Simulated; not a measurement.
MoPt₂: a run of the program with trial settings.

```yaml
crystal:
  lattice:
    - [-1.374, 1.9575, 4.119]
    - [1.374, -1.9575, 4.119]
    - [1.374, 1.9575, -4.119]
  atoms:
    - { symbol: Mo, position: [0.0, 0.0, 0.0] }
    - { symbol: Pt, position: [0.353, 0.353, 0.0] }
    - { symbol: Pt, position: [0.647, 0.647, 0.0] }
total_charge: -2
basis:
  ecutwfc: 420
kpoints:
  mp_grid: { grid: [6, 6, 6] }
hamiltonian:
  xc: revpbe
scf:
  occupations: { method: gaussian, width: 0.1 }
output:
  forces: true
  stress: true
  eigenvalues: true
```

Command:

```bash
dft run input.yaml --threads 1 --pin off --max-ram 1331MiB --backend cpu --events-out ev --progress --plain --runs-dir out
```

From the log (HF is the Harris–Foulkes energy, dr2 the density residual in eV):

```text
basis.fft_grid_basis auto: the FFT boxes are laid along the combinations [[1, 0, 1], [0, 1, 1], [0, 0, 1]] of the cell's own vectors, 3.915, 2.748 and 4.763 Å long. The dense box has 27×20×32 points. Along the cell's own vectors, as sized, it would have 32×32×32, 1.90 times as many. Of the 8 symmetry operations that the crystal satisfies within crystal.symmetry.tolerance (time reversal apart …
Pseudopotential: Mo, paw, valence charge 14, recommended cutoff 420 eV (normal)
Pseudopotential: Pt, paw, valence charge 18, recommended cutoff 420 eV (normal)
Crystal: 3 atoms, lattice volume = 44.314 Å³
Basis set: ecut = 420 eV, 851 PW (Γ), FFT grids on a1+a3, a2+a3, a3, exchange–correlation on 54×40×64 points (8 copies of the dense FFT grid, shifted against one another)
Bands: 32, of which v1, the nominal top of the filled ones, is band 26 counted from 1 (25 counted from 0)
Symmetry: 8 space group operations
Space group: Immm (ITA 71), of the structure as read, at distance tolerance 3.5e-5 Å
k-points: 46 of 216
PAW frozen core: Mo, regenerated for the run's functional, and the local potential with it (the file was generated under x = pbe(κ = 0.804, μ = 0.2195), c = pbe(β = 0.0667))
PAW frozen core: Pt, regenerated for the run's functional, and the local potential with it (the file was generated under x = pbe(κ = 0.804, μ = 0.2195), c = pbe(β = 0.0667))
Initial density: superposition of atomic densities (neutral atoms scaled as one to the charged cell's electrons: chi_scale 0, normalization atom), corrected by the library's trained network
SCF iter   1: HF=-29982.074367 eV  Δρ=1.87e-1  dr2=2.33e1
SCF iter   2: HF=-29978.595141 eV  Δρ=8.30e-2  dr2=5.25e0
SCF iter   3: HF=-29977.799510 eV  Δρ=1.49e-2  dr2=9.79e-2
SCF iter   4: HF=-29977.792575 eV  Δρ=3.50e-3  dr2=6.51e-3
SCF iter   5: HF=-29977.791900 eV  Δρ=1.06e-3  dr2=8.67e-4
SCF iter   6: HF=-29977.791802 eV  Δρ=2.15e-4  dr2=2.28e-5
SCF iter   7: HF=-29977.791805 eV  Δρ=5.37e-5  dr2=9.72e-7
SCF iter   8: F=-29977.791805 eV  HF=-29977.791805 eV  Δρ=1.34e-5  dr2=8.94e-8
SCF 1 converged in 8 iterations: F = -29977.791805 eV  dr2 = 8.94e-8
SCF converged after 8 iterations
Free energy (F): -29977.791805 eV
E sigma→0 (E₀):  -29977.783514 eV
Entropy (-TS):   -0.016582 eV (-5.527 meV/atom)
Fermi energy:    25.275895 eV
--- Forces (eV/Å), atoms counted from 1 ---
  atom   1  Mo     0.00000000     0.00000000     0.00000000
  atom   2  Pt     0.00000000    -0.00000000    -4.96025726
  atom   3  Pt     0.00000000     0.00000000     4.96025726
--- Stress (GPa, compression-positive) ---
       23.256642      -0.000000       0.000000
       -0.000000      23.335080       0.000000
        0.000000       0.000000      38.207583
  P = ⅓ Tr σ = 28.2664 GPa (282.664 kbar)
```

Settings here are deliberately varied, not converged. The charged cell sits in a uniform compensating background. Forces of this functional on these PAW sets can be off by 10 %.

Wall times with 3 atoms in the input: PBE single point, 8.1 s; revPBE single point, 11 s. They ran on one thread (processor not recorded). Each time covers all that its run computed. The program was a development build.
